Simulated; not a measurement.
# Ti2CS: the cost of one run

Program: an electronic-structure code. Level of theory: DFT PBE, scalar-relativistic, plane waves, PAW. These are calculated values, not measurements.

### Step 1. The structure to begin with

The structure is hexagonal, space group P6_3/mmc (No. 194). Conventional cell: a = 3.203 Å, b = 3.203 Å, c = 11.259 Å, α = 90.00°, β = 90.00°, γ = 120.00°. Ti (site symmetry 3m) has 3 C at 2.16 Å and 3 S at 2.51 Å as nearest neighbours. C (site symmetry -3m) is surrounded by 6 Ti at 2.16 Å. Around S (site symmetry -6m2) lie 6 Ti at 2.51 Å.

Coordinates:

```cif
data_structure
_symmetry_space_group_name_H-M 'P 1'
_symmetry_Int_Tables_number 1
_cell_length_a 3.2032
_cell_length_b 3.2032
_cell_length_c 11.2592
_cell_angle_alpha 90.000
_cell_angle_beta 90.000
_cell_angle_gamma 120.000
_cell_volume 100.05
loop_
_atom_site_label
_atom_site_type_symbol
_atom_site_fract_x
_atom_site_fract_y
_atom_site_fract_z
_atom_site_occupancy
Ti1 Ti 0.33333 0.66667 0.09912 1
Ti2 Ti 0.66667 0.33333 0.59912 1
Ti3 Ti 0.33333 0.66667 0.40088 1
Ti4 Ti 0.66667 0.33333 0.90088 1
C1 C 0.00000 0.00000 0.00000 1
C2 C 0.00000 0.00000 0.50000 1
S1 S 0.66667 0.33333 0.25000 1
S2 S 0.33333 0.66667 0.75000 1
```

This cell comes from an earlier session at PBE: 12.506 Å³/atom at 0.01 GPa, on a 12×12×4 mesh.

### Step 2. Field gradients and densities at the nuclei

File input.yaml:

```yaml
crystal:
  lattice:
    - [3.2032361063, 0.0, 0.0]
    - [-1.6016180531, 2.7740838424, 0.0]
    - [0.0, 0.0, 11.259162146]
  atoms:
    - { symbol: Ti, position: [0.3333333333, 0.6666666667, 0.0991173118] }
    - { symbol: Ti, position: [0.6666666667, 0.3333333333, 0.5991173118] }
    - { symbol: Ti, position: [0.3333333333, 0.6666666667, 0.4008826882] }
    - { symbol: Ti, position: [0.6666666667, 0.3333333333, 0.9008826882] }
    - { symbol: C, position: [0.0, 0.0, 0.0] }
    - { symbol: C, position: [0.0, 0.0, 0.5] }
    - { symbol: S, position: [0.6666666667, 0.3333333333, 0.25] }
    - { symbol: S, position: [0.3333333333, 0.6666666667, 0.75] }
basis:
  ecutwfc: 420
  ecutrho_ratio: 4
kpoints:
  mp_grid: { grid: [12, 12, 4] }
hamiltonian:
  xc: pbe
scf:
  occupations: { method: gaussian, width: 0.05 }
output:
  forces: true
  stress: true
  eigenvalues: true
  efg:
    contact_densities: true
    quadrupole_moments_barn: { Ti: 0.247, S: -0.0694 }
```

The run is started by

```console
$ dft run input.yaml --threads 2 --pin off --max-ram 5120MiB --backend cpu --events-out ev --progress --plain --runs-dir out
```

What time and memory should one allow on 2 threads of Intel Xeon 6975P-C (Granite Rapids), shared host?

About 4.9 s, with a peak of 0.58 GiB.
